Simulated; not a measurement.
Li₆VCl₈ — contact hyperfine fields

Cell: a Materials Project structure (computed, not necessarily an observed phase), atoms as given.

Space group Fm-3m (No. 225); a = 10.2177 Å.

| site | Wyckoff | site symmetry | x | y | z |
| --- | --- | --- | --- | --- | --- |
| Li | 24d | m.mm | 0.2500 | 0.2500 | 0.5000 |
| V | 4a | m-3m | 0.0000 | 0.0000 | 0.0000 |
| Cl8 | 24e | 4m.m | 0.5000 | 0.7573 | 0.5000 |
| Cl9 | 8c | -43m | 0.2500 | 0.2500 | 0.2500 |

One atom of each set is listed; the run and its k-mesh use a cell of 15 atoms with edges of 7.23, 7.23, 7.23 Å.

Method: Kohn–Sham DFT, PBE, plane waves and PAW, scalar-relativistic, collinear spin, 420 eV cutoff, Γ-centred 5×5×5 k-points, Fermi–Dirac smearing 0.02 eV. Start moments as typed (μB): 3 on each V, none on the rest.

B_c = (2μ₀/3)μB(ρ↑ − ρ↓), with the spin density averaged over the Thomson radius around the nucleus, 7.77 T per e/Å³, positive along the up direction of the run. The valence column is what the valence and semicore waves of the PAW files give as listed; the rest comes from solving these waves and the inner shells again in each spin's potential.

Question: Give the site moments and the Fermi-contact fields.

Answer: The cell's net moment is 3.00 μB; the site moments, counted in spheres around the atoms, add up to 2.45 μB, and the difference lies between the spheres. One atom of each set is listed.

```json
{"site": "Li", "m (μB)": "0.00", "B_c (T)": "0.1", "valence column (T)": "0.1", "rest (T)": "0.0"}
{"site": "V", "m (μB)": "2.41", "B_c (T)": "-17.1", "valence column (T)": "14.8", "rest (T)": "-31.9"}
{"site": "Cl8", "m (μB)": "0.00", "B_c (T)": "-0.3", "valence column (T)": "-0.3", "rest (T)": "0.0"}
{"site": "Cl9", "m (μB)": "0.00", "B_c (T)": "0.2", "valence column (T)": "0.2", "rest (T)": "0.0"}
```

All moments on V are parallel here (one such atom a cell), as the cell imposes; many such compounds order antiparallel, where fields on atoms that lie between magnetic neighbours largely cancel. The magnetic order is the one that the run reached from its start moments, not necessarily the measured one. Semilocal functionals underestimate core polarisation, so for a given moment the contact field on a magnetic ion comes out too small, by up to a factor of two. Orbital and dipolar fields are left out; they are small for half-filled shells and for d³ or d⁸ ions in regular octahedra, but can rival the contact field on other open-shell ions. Fields under about 2 T can be off by more than a tenth.

The run behind this (15 atoms in its input) took 51 s of wall time on one thread of Intel Xeon Platinum 8488C (Sapphire Rapids). Launch command: `dft run input.yaml --threads 1 --pin off --max-ram 2560MiB --backend cpu --events-out ev --progress --plain --runs-dir out`. The host was shared with other jobs. The program was a development build.
